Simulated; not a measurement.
# Ba2NaReO6: the cost of one run

Method: DFT PBE, plane waves, PAW, scalar-relativistic, no spin polarisation.

### 1 Starting point

The cell holds 10 atoms (Ba2NaO6Re): a = 5.911 Å, b = 5.911 Å, c = 5.911 Å, α = 60.00°, β = 60.00°, γ = 60.00°.

Coordinates:

```
Na Ba Re O
1.0
     0.00000    4.17990    4.17990
     4.17990    0.00000    4.17990
     4.17990    4.17990    0.00000
Na Ba Re O
1 2 1 6
Direct
  0.50000 0.50000 0.50000
  0.25000 0.25000 0.25000
  0.75000 0.75000 0.75000
  0.00000 0.00000 0.00000
  0.77600 0.22400 0.22400
  0.22400 0.77600 0.22400
  0.22400 0.77600 0.77600
  0.77600 0.22400 0.77600
  0.22400 0.22400 0.77600
  0.77600 0.77600 0.22400
```

### 2 Molecular dynamics

The input, input.yaml:

```yaml
crystal:
  lattice:
    - [0.0, 4.179898, 4.179898]
    - [4.179898, 0.0, 4.179898]
    - [4.179898, 4.179898, 0.0]
  atoms:
    - { symbol: Na, position: [0.5, 0.5, 0.5] }
    - { symbol: Ba, position: [0.25, 0.25, 0.25] }
    - { symbol: Ba, position: [0.75, 0.75, 0.75] }
    - { symbol: Re, position: [0.0, 0.0, 0.0] }
    - { symbol: O, position: [0.776, 0.224, 0.224] }
    - { symbol: O, position: [0.224, 0.776, 0.224] }
    - { symbol: O, position: [0.224, 0.776, 0.776] }
    - { symbol: O, position: [0.776, 0.224, 0.776] }
    - { symbol: O, position: [0.224, 0.224, 0.776] }
    - { symbol: O, position: [0.776, 0.776, 0.224] }
kpoints:
  mp_grid: { grid: [3, 3, 3] }
magnetization:
  spin_polarized: false
scf:
  occupations: { method: fermi_dirac, width: 0.1 }
hamiltonian:
  pseudopotentials: { kind: paw }
  xc: pbe
basis:
  ecutwfc: 420
md:
  timestep: 3.0
  n_steps: 40
  ensemble: nve
  temperature: 900.0
  initial_velocities: maxwell_boltzmann
  seed: 152389
```

Launch:

```sh
$ dft run input.yaml --threads 2 --pin off --max-ram 2560MiB --backend cpu --events-out ev --progress --plain --runs-dir out
```

What time and memory should one allow on 2 threads of Arm Neoverse V2, shared host?

About 2.9 min, with a peak of 0.55 GiB.
